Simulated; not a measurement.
**Bi4Se3 and a variant**

Base: a structure deposited in the COD, its atoms then relaxed with PBE in this cell.

```
CELL_PARAMETERS angstrom
2.13500 1.23264 13.33333
-2.13500 1.23264 13.33333
0.00000 -2.46529 13.33333
ATOMIC_POSITIONS crystal
Bi 0.14461 0.14461 0.14461
Bi 0.85539 0.85539 0.85539
Bi 0.28726 0.28726 0.28726
Bi 0.71274 0.71274 0.71274
Se 0.41771 0.41771 0.41771
Se 0.58229 0.58229 0.58229
Se 0.00000 0.00000 0.00000
```

Atoms are numbered from 1 in the order listed; like atoms form one site, named after its first atom.

Level of theory: DFT, PBE, plane waves and PAW, scalar-relativistic, 420 eV cutoff, Γ-centred 13×13×13 k-points, Fermi–Dirac smearing 0.05 eV.

(1) Variant: z compressed by 2 %, ions relaxed. What happens to the gradients (10²¹ V/m²)?

Answers

(1) 

| site | atoms | V_zz base | η base | V_zz variant | η variant |
| --- | --- | --- | --- | --- | --- |
| Bi1 | 1, 2 | 7.43 | 0.00 | 7.83 | 0.00 |
| Bi3 | 3, 4 | -4.75 | 0.00 | -5.02 | 0.00 |
| Se5 | 5, 6 | -1.95 | 0.00 | -2.06 | 0.00 |
| Se7 | 7 | 2.97 | 0.00 | 2.27 | 0.00 |

The largest change of V_zz is on Se7, from 2.97 to 2.27. In per cent, |V_zz| changes by +5 to +6 on Bi, -24 on Se (all sites that start above 2).

With no gap above 0.1 eV, as in a metal, the gradients can converge slowly in k. Spin–orbit coupling is left out, which by the program's warning shifts gradients at and beside heavy atoms such as Bi by some per cent, and by up to a factor of two.

Of two timed runs behind this (inputs of 7 atoms), the shorter needed 3.6 min of wall time and the longer 5.5 min, on one thread of Intel Xeon 6975P-C (Granite Rapids). Launch command: `dft run input.yaml --threads 1 --pin off --max-ram 3072MiB --backend cpu --events-out ev --progress --plain --runs-dir out`. The hosts were shared with other jobs. The program was a development build.
